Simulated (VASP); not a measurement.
# NiH (Fm-3m) in VASP: reference runs

How does NiH come out in PBE? The cell is run as given and disturbed.

Everything below comes from runs of VASP 6.6.1. Logs are shortened: lines on timing, memory, paths and dates and some standing lists are left out, and cuts for length are marked.

### 1 The crystal as given

Symmetry: Fm-3m, No. 225, cubic system. Conventional cell: a = 3.677 Å, b = 3.677 Å, c = 3.677 Å, α = 90.00°, β = 90.00°, γ = 90.00°. Ni (site symmetry m-3m) is surrounded by 6 H at 1.84 Å. Around H (site symmetry m-3m) lie 6 Ni at 1.84 Å.

The cell comes from a database or a generator and needn't be the stable form of this composition.

### 2 Single point, PBE, collinear spin, ferromagnetic start

File INCAR:

```
SYSTEM = NiH
ALGO     = Normal         ! electronic algorithm
EDIFF    = 1E-7           ! SCF threshold, eV
ENCUT    = 520            ! plane-wave cutoff, eV
GGA      = PE             ! functional
ISIF     = 2              ! what is computed and relaxed
ISMEAR   = -1             ! smearing method
ISPIN    = 2              ! spin polarisation
LASPH    = .True.         ! aspherical terms in the spheres
LCHARG   = .False.        ! write CHGCAR
LMAXMIX  = 4              ! l up to which the mixer works
LORBIT   = 11             ! projections on sites
LREAL    = .False.        ! projectors in reciprocal space
LWAVE    = .False.        ! write WAVECAR
MAGMOM   = 1 0            ! initial moments
NBANDS   = 16             ! bands
NELM     = 120            ! most SCF steps
PREC     = Accurate       ! precision mode
SIGMA    = 0.05           ! smearing width, eV
```

File KPOINTS:

```
k-points
0
Gamma
  12 12 12
  0 0 0
```

File POSCAR:

```
NiH
1.0
    0.0000000000      1.8386712457      1.8386712457
    1.8386712457      0.0000000000      1.8386712457
    1.8386712457      1.8386712457      0.0000000000
Ni H
1 1
Direct
    0.0000000000      0.0000000000      0.0000000000
    0.5000000000      0.5000000000      0.5000000000
```

Potentials or basis: VASP PAW PBE potentials, release 64 (Ni, H).

Command:

```console
$ cat potpaw_PBE.64/Ni/POTCAR potpaw_PBE.64/H/POTCAR > POTCAR
$ mpirun -np 1 vasp_std > vasp.out
```

OUTCAR:

```text
SYSTEM = NiH
   EDIFF = 1E-7
   ENCUT = 520
   GGA = PE
   ISIF = 2
   ISMEAR = -1
   ISPIN = 2
   LASPH = .True.
   LORBIT = 11
   LREAL = .False.
   NELM = 120
   PREC = Accurate

 ion  position               nearest neighbor table
   1  0.000  0.000  0.000-   2 1.84   2 1.84   2 1.84   2 1.84   2 1.84   2 1.84
   2  0.500  0.500  0.500-   1 1.84   1 1.84   1 1.84   1 1.84   1 1.84   1 1.84

  LATTYP: Found a face centered cubic cell.
 ALAT       =     3.6773424914

  Lattice vectors:

 A1 = (   0.0000000000,   1.8386712457,   1.8386712457)
 A2 = (   1.8386712457,   0.0000000000,   1.8386712457)
 A3 = (   1.8386712457,   1.8386712457,   0.0000000000)

Analysis of symmetry for initial positions (statically):
=====================================================================
 Subroutine PRICEL returns:
 Original cell was already a primitive cell.

 Routine SETGRP: Setting up the symmetry group for a
 face centered cubic supercell.

 Subroutine GETGRP returns: Found 48 space group operations
 (whereof 48 operations were pure point group operations)
 out of a pool of 48 trial point group operations.

The static configuration has the point symmetry O_h .

Analysis of symmetry for dynamics (positions and initial velocities):
=====================================================================
 Subroutine PRICEL returns:
 Original cell was already a primitive cell.

 Routine SETGRP: Setting up the symmetry group for a
 face centered cubic supercell.

 Subroutine GETGRP returns: Found 48 space group operations
 (whereof 48 operations were pure point group operations)
 out of a pool of 48 trial point group operations.

The dynamic configuration has the point symmetry O_h .

Analysis of structural, dynamic, and magnetic symmetry:
=====================================================================
 Subroutine PRICEL returns:
 Original cell was already a primitive cell.

 Routine SETGRP: Setting up the symmetry group for a
 face centered cubic supercell.

 Subroutine GETGRP returns: Found 48 space group operations
 (whereof 48 operations were pure point group operations)
 out of a pool of 48 trial point group operations.

The overall configuration has the point symmetry O_h .

 Subroutine INISYM returns: Found 48 space group operations
 (whereof 48 operations are pure point group operations),
 and found     1 'primitive' translations

----------------------------------------------------------------------------------------

                                     Primitive cell

  volume of cell :      12.4320

[... 135 lines left out ...]
  volume/ion in A,a.u.               =       6.22        41.95
  Fermi-wavevector in a.u.,A,eV,Ry     =   1.571659  2.970005 33.607912  2.470112
  Thomas-Fermi vector in A             =   2.673210
   LORBIT       =     11    0 simple, 1 ext, 2 COOP (PROOUT), +10 PAW based schemes
   GGA     = PE    functional components
   LHFCALC =     F    Hartree Fock is set to
   AEXX    =    0.0000 exact exchange contribution
   IVDW    =     0    specifies the selected vdW correction
   LEPSILON=     F    determine dielectric tensor
   LRPA    =     F    only Hartree local field effects (RPA)
 spin polarized calculation
  energy-cutoff  :      520.00
  volume of cell :       12.43
 maximum number of plane-waves:       347
   NGX =  9   NGY =  9   NGZ =  9

 number of electron      11.0000008 magnetization      -0.0003764

 number of electron      11.0000008 magnetization       0.0002000

 Free energy of the ion-electron system (eV)
  ---------------------------------------------------
  ext. energy  EPLUGINS =         0.00000000
  ---------------------------------------------------
  free energy    TOTEN  =        -8.93605671 eV

  energy without entropy =       -8.92959002  energy(sigma->0) =       -8.93282336

 E-fermi :   9.5923     XC(G=0): -13.3201

 val. band max:        9.5154102316   @ k =  -0.3333   0.1667   0.0000
 cond. band min:       9.6456302799   @ k =   0.5000   0.2500   0.0833
 fundamental gap:      0.1302200483
 Fermi energy:         9.5922507373

 spin component 1

 k-point     1 :       0.0000    0.0000    0.0000
  band No.  band energies     occupation
      1      -2.9676      1.00000
      2       7.4834      1.00000
      3       7.4834      1.00000
      4       7.4834      1.00000
      5       8.3451      1.00000
      6       8.3451      1.00000
[... 739 lines left out ...]
      5       9.1155      0.99993
      6       9.1155      0.99993
[... 8 lines left out ...]
     15      49.7462      0.00000
     16      54.7031      0.00000

 [... further k-points ...]

 spin component 2

 k-point     1 :       0.0000    0.0000    0.0000
  band No.  band energies     occupation
      1      -2.9676      1.00000
      2       7.4835      1.00000
      3       7.4835      1.00000
      4       7.4835      1.00000
      5       8.3453      1.00000
      6       8.3453      1.00000
[... 739 lines left out ...]
      5       9.1157      0.99993
      6       9.1157      0.99993
[... 8 lines left out ...]
     15      49.7462      0.00000
     16      54.7032      0.00000

 [... further k-points ...]
[... 5 lines left out ...]
  --------------------------------------------------------------------------------------
  -------------------------------------------------------------------------------------
  Total        0.6097184      0.6097184      0.6097184      0.0000000      0.0000000      0.0000000
  in kB       78.5773967     78.5773967     78.5773967      0.0000000      0.0000000      0.0000000
  external PRESSURE =      78.5773967 kB  Pullay stress =       0.0000000 kB

 VOLUME and BASIS-vectors are now :
 -----------------------------------------------------------------------------
  energy-cutoff  :      520.00
  volume of cell :       12.43
      direct lattice vectors                 reciprocal lattice vectors
     0.000000000  1.838671246  1.838671246    -0.271935508  0.271935508  0.271935508
     1.838671246  0.000000000  1.838671246     0.271935508 -0.271935508  0.271935508
     1.838671246  1.838671246  0.000000000     0.271935508  0.271935508 -0.271935508

 POSITION                                       TOTAL-FORCE (eV/Angst)
 -----------------------------------------------------------------------------------
      0.00000      0.00000      0.00000        -0.000000     -0.000000      0.000000
      1.83867      1.83867      1.83867         0.000000      0.000000     -0.000000
 -----------------------------------------------------------------------------------
    total drift:                                0.000000     -0.000000      0.000000

  FREE ENERGIE OF THE ION-ELECTRON SYSTEM (eV)
  ---------------------------------------------------
  free  energy   TOTEN  =        -8.9360567101 eV

  energy  without entropy=       -8.9295900151  energy(sigma->0) =       -8.93282336

 total charge

# of ion       s       p       d       tot
------------------------------------------
    1        0.412   0.538   8.507   9.457
    2        0.500   0.038   0.000   0.538
--------------------------------------------------
tot          0.912   0.576   8.507   9.995

 magnetization (x)

# of ion       s       p       d       tot
------------------------------------------
    1       -0.000  -0.000   0.000   0.000
    2        0.000  -0.000   0.000   0.000
--------------------------------------------------
tot          0.000  -0.000   0.000   0.000
```

Run time: 35 s. Hardware: 1 thread of Intel Xeon Platinum 8488C (Sapphire Rapids), shared host; peak memory 0.14 GiB.

Results:

```yaml
Free_energy: -8.9361 eV
Pressure: 7.9 GPa
Band_gap_on_the_k_mesh: none (metal or under the smearing width)
Net_moment: 0.00 μB per cell
Valence_electrons_inside_the_program's_atomic_spheres: Ni 9.46; H 0.54
```

### 3 Single point, PBE, collinear spin, ferromagnetic start (atoms moved at random, drawn with an rms of 0.05 Å)

File INCAR:

```
SYSTEM = NiH
ALGO = Normal
EDIFF = 1E-7
ENCUT = 520
GGA = PE
ISIF = 2
ISMEAR = -1
ISPIN = 2
LASPH = .TRUE.
LCHARG = .FALSE.
LMAXMIX = 4
LORBIT = 11
LREAL = .FALSE.
LWAVE = .FALSE.
MAGMOM = 1 0
NBANDS = 16
NELM = 100
PREC = Accurate
SIGMA = 0.05
```

File KPOINTS:

```
k-points
0
G
  12 12 12
  0 0 0
```

File POSCAR:

```
NiH
1.0
    0.0000000000      1.8386712457      1.8386712457
    1.8386712457      0.0000000000      1.8386712457
    1.8386712457      1.8386712457      0.0000000000
Ni H
1 1
Direct
   -0.0092500000      0.0295330000     -0.0178010000
    0.5053720000      0.5020820000      0.4873110000
```

Potentials or basis: VASP PAW PBE potentials, release 64 (Ni, H).

Command:

```console
$ cat potpaw_PBE.64/Ni/POTCAR potpaw_PBE.64/H/POTCAR > POTCAR
$ mpirun -np 1 vasp_std > vasp.out
```

OUTCAR:

```text
SYSTEM = NiH
   EDIFF = 1E-7
   ENCUT = 520
   GGA = PE
   ISIF = 2
   ISMEAR = -1
   ISPIN = 2
   LASPH = .TRUE.
   LORBIT = 11
   LREAL = .FALSE.
   NELM = 100
   PREC = Accurate

 ion  position               nearest neighbor table
   1  0.991  0.030  0.982-   2 1.80   2 1.80   2 1.82   2 1.86   2 1.88   2 1.88
   2  0.505  0.502  0.487-   1 1.80   1 1.80   1 1.82   1 1.86   1 1.88   1 1.88

  LATTYP: Found a face centered cubic cell.
 ALAT       =     3.6773424914

  Lattice vectors:

 A1 = (   0.0000000000,   1.8386712457,   1.8386712457)
 A2 = (   1.8386712457,   0.0000000000,   1.8386712457)
 A3 = (   1.8386712457,   1.8386712457,   0.0000000000)

Analysis of symmetry for initial positions (statically):
=====================================================================
 Subroutine PRICEL returns:
 Original cell was already a primitive cell.

 Routine SETGRP: Setting up the symmetry group for a
 face centered cubic supercell.

 Subroutine GETGRP returns: Found  1 space group operations
 (whereof  1 operations were pure point group operations)
 out of a pool of 48 trial point group operations.

[... 979 lines left out ...]
      1      -2.9675      1.00000
      2       7.4784      1.00000
      3       7.4794      1.00000
      4       7.4802      1.00000
      5       8.3397      1.00000
      6       8.3418      1.00000
[... 739 lines left out ...]
      5       8.0945      1.00000
      6       8.4215      1.00000
[... 8 lines left out ...]
     15      40.9209      0.00000
     16      43.8135      0.00000

 [... further k-points ...]
[... 5 lines left out ...]
  --------------------------------------------------------------------------------------
  -------------------------------------------------------------------------------------
  Total        0.6309441      0.6258955      0.6155116      0.0011048      0.0005770     -0.0005617
  in kB       81.3128602     80.6622227     79.3239913      0.1423801      0.0743569     -0.0723948
  external PRESSURE =      80.4330247 kB  Pullay stress =       0.0000000 kB

 VOLUME and BASIS-vectors are now :
 -----------------------------------------------------------------------------
  energy-cutoff  :      520.00
  volume of cell :       12.43
      direct lattice vectors                 reciprocal lattice vectors
     0.000000000  1.838671246  1.838671246    -0.271935508  0.271935508  0.271935508
     1.838671246  0.000000000  1.838671246     0.271935508 -0.271935508  0.271935508
     1.838671246  1.838671246  0.000000000     0.271935508  0.271935508 -0.271935508

 POSITION                                       TOTAL-FORCE (eV/Angst)
 -----------------------------------------------------------------------------------
      1.86024      3.62760      1.87597        -0.056537      0.049536     -0.031652
      1.81917      1.82522      1.85238         0.056537     -0.049536      0.031652
 -----------------------------------------------------------------------------------
    total drift:                               -0.000190      0.000063      0.000115

  FREE ENERGIE OF THE ION-ELECTRON SYSTEM (eV)
  ---------------------------------------------------
  free  energy   TOTEN  =        -8.9336313629 eV

  energy  without entropy=       -8.9271482356  energy(sigma->0) =       -8.93038980

 total charge

# of ion       s       p       d       tot
------------------------------------------
    1        0.412   0.539   8.508   9.459
    2        0.501   0.038   0.000   0.539
--------------------------------------------------
tot          0.913   0.577   8.508   9.997

 magnetization (x)

# of ion       s       p       d       tot
------------------------------------------
    1       -0.000  -0.000   0.000   0.000
    2        0.000  -0.000   0.000   0.000
--------------------------------------------------
tot          0.000  -0.000   0.000   0.000
```

OSZICAR:

```text
N       E                     dE             d eps       ncg     rms          rms(c)
DAV:   1     0.347554060501E+02    0.34755E+02   -0.48318E+03 58960   0.922E+02
DAV:   2    -0.833580751879E+01   -0.43091E+02   -0.39337E+02 66552   0.169E+02
DAV:   3    -0.987999464355E+01   -0.15442E+01   -0.15326E+01 65568   0.314E+01
DAV:   4    -0.989023156624E+01   -0.10237E-01   -0.10235E-01 68368   0.240E+00
DAV:   5    -0.989039612640E+01   -0.16456E-03   -0.16456E-03 66456   0.277E-01    0.115E+01
DAV:   6    -0.934552655782E+01    0.54487E+00   -0.13365E+01 81480   0.400E+01    0.672E+00
DAV:   7    -0.894853682979E+01    0.39699E+00   -0.26298E+00 81136   0.173E+01    0.263E+00
DAV:   8    -0.893473398960E+01    0.13803E-01   -0.49543E-02 67232   0.158E+00    0.801E-01
DAV:   9    -0.893374436457E+01    0.98963E-03   -0.21001E-03 74288   0.319E-01    0.359E-01
DAV:  10    -0.893360885798E+01    0.13551E-03   -0.11766E-03 89272   0.208E-01    0.103E-01
DAV:  11    -0.893362812590E+01   -0.19268E-04   -0.13693E-04 82424   0.933E-02    0.240E-02
DAV:  12    -0.893363069538E+01   -0.25695E-05   -0.61980E-06 62872   0.181E-02    0.101E-02
DAV:  13    -0.893363144441E+01   -0.74903E-06   -0.10742E-06 75712   0.112E-02    0.448E-03
DAV:  14    -0.893363136293E+01    0.81476E-07   -0.73192E-08 42768   0.292E-03
   1 F= -.89336314E+01 E0= -.89303898E+01  d E =-.648313E-02  mag=    -0.0000
```

stdout:

```text
POSCAR found type information on POSCAR NiH
 POSCAR found :  2 types and       2 ions
 scaLAPACK will be used
 LDA part: xc-table for (Slater+PW92), standard interpolation
 POSCAR, INCAR and KPOINTS ok, starting setup
 FFT: planning ... GRIDC
 FFT: planning ... GRID_SOFT
 FFT: planning ... GRID
 WAVECAR not read
 entering main loop
```

Wall time 4.4 min (1 thread of Intel Xeon Platinum 8488C (Sapphire Rapids), shared host); peak memory 0.36 GiB.

What came out:

- Free energy: -8.9336 eV
- Pressure: 8.0 GPa
- Largest force: 0.082 eV/Å
- Band gap on the k mesh: none (metal or under the smearing width)
- Net moment: 0.00 μB per cell
- Valence electrons inside the program's atomic spheres: Ni 9.46; H 0.54

Forces in eV/Å, atoms in the order of the input:
```
Ni  -0.057  0.050 -0.032
H    0.057 -0.050  0.032
```

Stress tensor (GPa, compression positive):
```
 8.13  0.01 -0.01
 0.01  8.07  0.01
-0.01  0.01  7.93
```

Levels at points of the mesh, in eV from the Fermi level:
Spin up:
```tsv
k point	band 3	band 4	band 5	band 6	band 7	band 8
(0.00, 0.00, 0.00)	-2.11	-2.11	-1.25	-1.25	14.83	21.24
(0.50, 0.00, 0.00)	-2.35	-2.35	-0.53	-0.52	3.80	12.83
(0.00, 0.50, 0.00)	-2.35	-2.35	-0.52	-0.52	3.79	12.81
(0.00, 0.00, 0.50)	-2.35	-2.35	-0.53	-0.52	3.81	12.83
(0.50, 0.50, 0.50)	-2.35	-2.35	-0.53	-0.52	3.81	12.83
(0.50, 0.50, 0.00)	-0.61	-0.30	-0.30	0.35	3.74	10.99
(0.00, 0.50, 0.50)	-0.60	-0.30	-0.30	0.34	3.76	11.00
(0.50, 0.00, 0.50)	-0.60	-0.30	-0.30	0.34	3.75	10.99
```
Spin down:
```tsv
k point	band 1	band 2	band 3	band 4	band 5	band 6	band 7	band 8	band 9	band 10
(0.00, 0.00, 0.00)	-12.56	-2.11	-2.11	-2.11	-1.25	-1.25	14.83	21.24	21.36	21.36
(0.50, 0.00, 0.00)	-6.56	-4.98	-2.35	-2.35	-0.53	-0.52	3.80	12.83	20.85	20.86
(0.00, 0.50, 0.00)	-6.58	-4.96	-2.35	-2.35	-0.52	-0.52	3.79	12.81	20.87	20.88
(0.00, 0.00, 0.50)	-6.56	-4.99	-2.35	-2.35	-0.53	-0.52	3.81	12.83	20.84	20.85
(0.50, 0.50, 0.50)	-6.56	-4.99	-2.35	-2.35	-0.53	-0.52	3.81	12.83	20.84	20.86
(0.50, 0.50, 0.00)	-7.82	-3.77	-0.61	-0.30	-0.30	0.35	3.74	10.99	11.02	14.40
(0.00, 0.50, 0.50)	-7.82	-3.77	-0.60	-0.30	-0.30	0.34	3.76	11.00	11.02	14.37
(0.50, 0.00, 0.50)	-7.82	-3.77	-0.60	-0.30	-0.30	0.34	3.75	10.99	11.02	14.38
```
